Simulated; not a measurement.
## Gradients around a point defect in TlBr with a Br vacancy

Defect: a Br vacancy, cell charge +1, 23 atoms; a supercell of TlBr (space group Cmcm) built from a computed structure from the Materials Project (it need not be an observed phase), with the ions relaxed around the defect (PBE).

```cif
data_Tl12Br11
_symmetry_space_group_name_H-M 'Amm2'
_symmetry_Int_Tables_number 38
_cell_length_a 9.9435
_cell_length_b 13.2585
_cell_length_c 12.4445
_cell_angle_alpha 90.000
_cell_angle_beta 90.000
_cell_angle_gamma 90.000
loop_
_atom_site_label
_atom_site_type_symbol
_atom_site_symmetry_multiplicity
_atom_site_Wyckoff_symbol
_atom_site_fract_x
_atom_site_fract_y
_atom_site_fract_z
Tl1 Tl 4 c 0.2479 0.5000 0.2114
Tl3 Tl 8 f 0.2420 0.6705 0.7220
Tl7 Tl 2 b 0.5000 0.5000 0.4241
Tl8 Tl 2 a 0.0000 0.5000 0.4488
Tl9 Tl 4 e 0.5000 0.6704 0.9511
Tl10 Tl 4 d 0.0000 0.6679 0.9493
Br13 Br 2 a 0.0000 0.5000 0.7010
Br14 Br 4 e 0.5000 0.6655 0.2026
Br15 Br 4 d 0.0000 0.6723 0.2032
Br18 Br 4 c 0.2495 0.5000 0.9608
Br20 Br 8 f 0.2550 0.6641 0.4713
```

One atom of each set is listed; the run and its k-mesh use a cell of 23 atoms with edges of 9.09, 12.44, 9.94 Å.

The vacancy sits at fractional position (0.5000, 0.5000, 0.6966).

Method: Kohn–Sham DFT, PBE, plane waves and PAW, scalar-relativistic, 420 eV cutoff, Γ-centred 3×3×2 k-points, Fermi–Dirac smearing 0.01 eV, cell charge +1.

Conventions: |V_zz| ≥ |V_yy| ≥ |V_xx|, η = (V_xx − V_yy)/V_zz, C_Q = eQV_zz/h.

Moments used: Q(79Br) = 308.7 mb. A dash for C_Q marks nuclei without such a moment.

(1) What gradients do the nuclei at and around the defect feel?

Answers

(1) The run is not spin-polarised.

```tsv
site	atoms alike	distance (Å)	V_zz (10²¹ V/m²)	η	C_Q (MHz)
Tl7	1	3.39	12.50	0.12	–
Tl3	4	3.43	6.51	0.72	–
Tl9	2	3.89	2.38	0.30	–
Br18	2	4.12	1.86	0.52	13.9
Br20	4	4.31	-1.62	0.99	-12.1
Br14	2	4.44	-1.85	0.57	-13.8
Tl1	2	6.54	-3.73	0.99	–
Br15	2	6.60	-3.98	0.60	-29.7
```

The nearest sites are listed, then the nearest (where missing) and the farthest of each element: 8 of 11 sites, with |V_zz| up to 3.83 on the others.

In the pure host the sites of Br and Tl aren't cubic and carry a gradient already, which isn't given here, so their values aren't the defect's effect alone.

The defect repeats with the cell of 23 atoms, so it feels its images. Tl1 and Br15 lie about as near to a second image as to the first, so V_zz and η there (zeros too) aren't those beside a lone defect. A uniform background compensates the cell's charge. Spin–orbit coupling is left out, which by the program's warning shifts gradients at and beside Tl by some per cent, and by up to a factor of two. Where η is near 1 the sign of V_zz means little.

Run time: the run behind this (23 atoms in its input) took 6.4 min of wall time on one thread of Arm Neoverse V1. The command was `dft run input.yaml --threads 1 --pin off --max-ram 3072MiB --backend cpu --events-out ev --progress --plain --runs-dir out`. The machine was shared, so the time is rough. The program was a development build.
